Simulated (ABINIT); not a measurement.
Crystal: TaCuN2.

```
Ta Cu N
1.0
     1.56800    0.90529    5.81267
    -1.56800    0.90529    5.81267
     0.00000   -1.81057    5.81267
Ta Cu N
1 1 2
Direct
  0.50000 0.50000 0.50000
  0.00000 0.00000 0.00000
  0.88100 0.88100 0.88100
  0.11900 0.11900 0.11900
```

Base run:

```yaml
Program: ABINIT 10.8.3 (patched build)
Functional: LDA
Potentials_or_basis: JTH PAW LDA v2.0
Cutoff: 707 eV
k_mesh: 10 × 10 × 10
Occupations: fermi-dirac, width 0.05 eV
Spin: no spin polarisation
```

Its results: band gap on the k mesh 0.91 eV, indirect (least direct gap 1.36 eV); pressure 12.0 GPa; largest force 6.283 eV/Å.

Problem. The run is repeated on the same cell with these changes: functional from LDA to PBEsol; potentials or basis from JTH PAW LDA v2.0 to PseudoDojo NC SR PBEsol v0.4.1 standard; cutoff from 707 eV to 1252 eV. What comes out?

Solution. Band gap on the k mesh 0.95 eV, indirect (least direct gap 1.40 eV); pressure 16.6 GPa; largest force 6.323 eV/Å.

Caveats: spin-orbit coupling is left out, which moves the levels of the heavy elements; forces of over 1 eV/Å show positions far from the minimum, so gaps and moduli don't describe the material at rest.

A k mesh can miss the band edges.

Not every run made on this cell is shown here.

Wall times with 4 atoms in the input: LDA band structure, 5.4 min; PBEsol band structure, 12 min. They ran on 4 MPI ranks of Arm Neoverse V1. Launch command: `mpirun --bind-to none -np 4 abinit run.abi > log 2>&1`. The times give a sense of scale, and aren't a controlled comparison. The hosts were shared, so the times are rough.
